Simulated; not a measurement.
## ¹⁷O NMR of the central transition in MgSO₃

Cell: a computed structure from the Materials Project (it need not be an observed phase).

```cif
data_MgSO3
_symmetry_space_group_name_H-M 'P2_1/c'
_symmetry_Int_Tables_number 14
_cell_length_a 4.3549
_cell_length_b 8.7676
_cell_length_c 6.5097
_cell_angle_alpha 90.000
_cell_angle_beta 92.665
_cell_angle_gamma 90.000
loop_
_atom_site_label
_atom_site_type_symbol
_atom_site_symmetry_multiplicity
_atom_site_Wyckoff_symbol
_atom_site_fract_x
_atom_site_fract_y
_atom_site_fract_z
Mg Mg 4 e 0.7644 0.2243 0.0252
S S 4 e 0.7443 0.5736 0.2136
O9 O 4 e 0.9101 0.1161 0.3072
O11 O 4 e 0.7490 0.3987 0.2505
O12 O 4 e 0.6854 0.6449 0.4251
```

One atom of each set is listed.

The numbers come from a DFT calculation (r2SCAN, plane waves and PAW, scalar-relativistic, 500 eV cutoff, Γ-centred 5×3×4 k-points, Fermi–Dirac smearing 0.02 eV).

¹⁷O has I = 5/2 and Q = -25.58 mb (Pyykkö 2018); at 16.4 T its Larmor frequency is ν₀ = 94.7 MHz. Only the quadrupole interaction is simulated: positions count from each site's isotropic chemical shift, and J coupling is left out, as are shift anisotropy and dipolar coupling, which fast spinning averages.

(1) Give C_Q, η, the quadrupolar product P_Q = |C_Q|(1 + η²/3)^½, the second-order isotropic shift and the breadth of the pattern (fast magic-angle spinning) for each O site.

Results:

(1) 

| site | first shell | C_Q (MHz) | η | P_Q (MHz) | δ_QIS (ppm) | breadth (kHz) |
| --- | --- | --- | --- | --- | --- | --- |
| O9 | 1 S at 1.56 Å, 2 Mg at 2.11–2.14 Å | -8.16 | 0.20 | 8.22 | -45.2 | 9.65 |
| O11 | 1 S at 1.55 Å, 2 Mg at 2.09–2.12 Å | -8.19 | 0.27 | 8.29 | -45.9 | 9.93 |
| O12 | 1 S at 1.54 Å, 1 Mg at 2.12 Å, angle 118°; also 2 Mg at 2.50–3.32 Å | -8.12 | 0.21 | 8.17 | -44.7 | 9.57 |

δ_QIS = −(ν_Q²/30ν₀²)[I(I+1) − 3/4](1 + η²/3) × 10⁶ ppm with ν_Q = 3|C_Q|/[2I(2I−1)]; it falls as 1/B₀² in ppm, and the breadth as 1/B₀ in kHz.

At O9 and O11 V_zz points along its shortest bond, to S (within 5°) in each case. At O12 V_zz points along the shorter of its two bonds, to S (within 4°).

The largest force is 0.6 eV/Å, so the atoms aren't at the calculated equilibrium and relaxing them would move these values.

Time and hardware: the run behind this (20 atoms in its input) needed 67 s (wall time) on one thread of Arm Neoverse V2. Command: `dft run input.yaml --threads 1 --pin off --max-ram 2560MiB --backend cpu --events-out ev --progress --plain --runs-dir out`. The host was shared, and the program was a development build.
